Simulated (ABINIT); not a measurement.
Crystal: YS.

```
CELL_PARAMETERS angstrom
0.00000 2.74365 2.74365
2.74365 0.00000 2.74365
2.74365 2.74365 0.00000
ATOMIC_POSITIONS crystal
Y 0.50000 0.50000 0.50000
S 0.00000 0.00000 0.00000
```

```yaml
Program: ABINIT 10.8.3 (patched build)
Task: relaxation of cell and atoms
Functional: LDA
Potentials_or_basis: PseudoDojo NC SR LDA v0.4 stringent
Cutoff: 980 eV
k_mesh: 6 × 6 × 6
Occupations: fermi-dirac, width 0.05 eV
Spin: no spin polarisation
```

At the start: pressure -4.0 GPa; volume 20.65 Å³/atom.

Problem. How do energy, volume and symmetry change on relaxing?

Solution. Over 5 steps the energy falls by 10.1 meV/atom and the volume is 19.87 Å³/atom (-3.8 %); space group Fm-3m (No. 225, to 0.05 Å).

The path:
```
step  energy change (eV)  largest force (eV/Å)  pressure (GPa)  volume (Å³)
   1              0.0000                0.0000           -3.96        41.31
   2             -0.0105                0.0000           -2.80        40.81
   3             -0.0201                0.0000            0.16        39.67
   4             -0.0202                0.0000           -0.01        39.73
   5             -0.0202                0.0000            0.00        39.73
```

Final structure:
```
CELL_PARAMETERS angstrom
0.00000 2.70831 2.70831
2.70831 0.00000 2.70831
2.70831 2.70831 0.00000
ATOMIC_POSITIONS crystal
Y 0.50000 0.50000 0.50000
S 0.00000 0.00000 0.00000
```

The LDA cell relaxation behind this (2 atoms in its input) needed 2.4 min of wall time on one thread of Intel Xeon Platinum 8259CL (Skylake/Cascade Lake). Command: `abinit run.abi > log 2>&1`. The host was shared, so the time is rough.
